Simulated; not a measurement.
## Al2O3: the gap against volume

Al2O3, R3m, a = 2.988 Å, c = 17.154 Å. This isn't the usual stable structure of the compound. The program: LDA, PAW, 420 eV, Γ-centred 12×12×12 mesh on 5 atoms, Gaussian smearing 0.02 eV; no spin polarisation. Shape and atoms are relaxed at each volume; x = ln(V/V0) with V0 = 8.844 Å³/atom. The gap is read at the mesh points alone.

| x | gap y (eV) |
| --- | --- |
| -0.0619 | 4.896 |
| -0.0305 | 4.622 |
| 0.0000 | 4.358 |
| 0.0296 | ? |
| 0.0583 | 3.862 |

Task: Fit a straight line to the other rows, give the volume deformation potential of the gap and its pressure coefficient, and predict the missing gap. B0 = 234.0 GPa.

Result: Means x = -0.008525, y = 4.4345; Σ(Δx)² = 0.007870, ΣΔxΔy = -0.06766; the slope is their ratio. y = 4.3612 − 8.5975 x. The slope is the deformation potential a = dE_g/d ln V = -8.60 eV, and dE_g/dP = −a/B0 = 36.7 meV/GPa. At x = 0.0296 the fit asked for gives 4.107 eV. The run gave 4.106 eV, so the fit is 0.001 eV too high, within the rms miss on the fitted rows (0.002 eV).

Semilocal functionals give gaps under the measured ones; changes of the gap mostly carry over better.

Wall times with 5 atoms in the input, where recorded: LDA fixed-volume relaxation (7 runs), 60 s to 1.9 min each; LDA cell relaxation, 1.8 min. They ran on one thread of Intel Xeon Platinum 8259CL (Skylake/Cascade Lake). Each time covers all that its run computed. The hosts were shared, so the times are rough. The program was a development build.
